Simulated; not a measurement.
**SiNi₃ polymorphs, one row open**

Level of theory: DFT PBE, scalar-relativistic, plane waves, PAW. Settings: cutoff 420 eV, Γ-centred meshes spaced at most about 0.3 Å⁻¹, and about 0.25 Å⁻¹ or finer for metals (2π included), Gaussian smearing. No spin polarisation.

All energies are static (0 K, no zero-point motion). Rows are sorted by volume; energies count from the lowest form computed. Coordination counts Ni atoms around Si (those within 1.25 times the shortest such distance or 1.15 times the sum of covalent radii; a plus sign parts nearer from farther groups). The table shows 5 of 6 forms computed.

```csv
row,form,source,atoms,coordination,V (Å³/atom),gap on mesh (eV),ΔE (meV/atom)
1,"Cu3Au (L1_2) type, Pm-3m",COD,4,Si 12,10.8,0,0
2,"BiF3 (D0_3) type, Fm-3m",invented,4,Si 8+6,10.9,0,87
3,Im-3m,invented,4,Si 6,12.7,0,729
4,P-6m2,invented,4,Si 5,13.9,0,805
5,"anti-Li3N type, P6/mmm",invented,4,Si 8,15.2,0,?
```

The cell of row 5:

```
Si Ni
1.0
     4.03288    0.00000    0.00000
    -2.01644    3.49258    0.00000
     0.00000    0.00000    4.31829
Si Ni
1 3
Direct
  0.00000 0.00000 0.00000
  0.00000 0.00000 0.50000
  0.33333 0.66667 0.00000
  0.66667 0.33333 0.00000
```

Problem. How far above the lowest form does the open row lie?

Solution. 0.82 eV/atom, which puts it above row 4, the highest in the table. Counting Ni atoms around Si, row 5 has Si 8 and the lowest form (row 1) has Si 12.

The lowest form is a structure that the Crystallography Open Database (COD) lists.

For metals, differences of a few meV/atom aren't resolved. A magnetic state wasn't ruled out in cells without spin, among them Pm-3m, Fm-3m, P6/mmm. Cells relaxed within their symmetry can be saddle points. Some types were kept out of the candidates beforehand, so the set may lack a known form.

Energy rises with volume through all five rows, as expected for a metallic compound whose cohesion comes from many Ni-Ni and Ni-Si contacts. The Si coordination number alone doesn't give this order: the P6/mmm form has Si 8, yet lies above the forms with Si 6 and Si 5. Its cell shows why: the Ni between the dense layers has close contact only with the Si directly above and below it, so much of the Ni-Ni bonding is lost.

The two lowest forms are both densely packed and surround Si with Ni alone, so the 87 meV/atom between them can't come from volume or from Si-Si contacts. It probably reflects the preference of a nearly filled Ni d band for an fcc-type over a bcc-type arrangement, with Si 3p-Ni 3d hybridisation contributing in both. The Cu3Au type as the lowest form agrees with the known low-temperature structure of Ni₃Si. The ranking doesn't show whether this form is stable against decomposition into neighbouring nickel silicides and Ni.
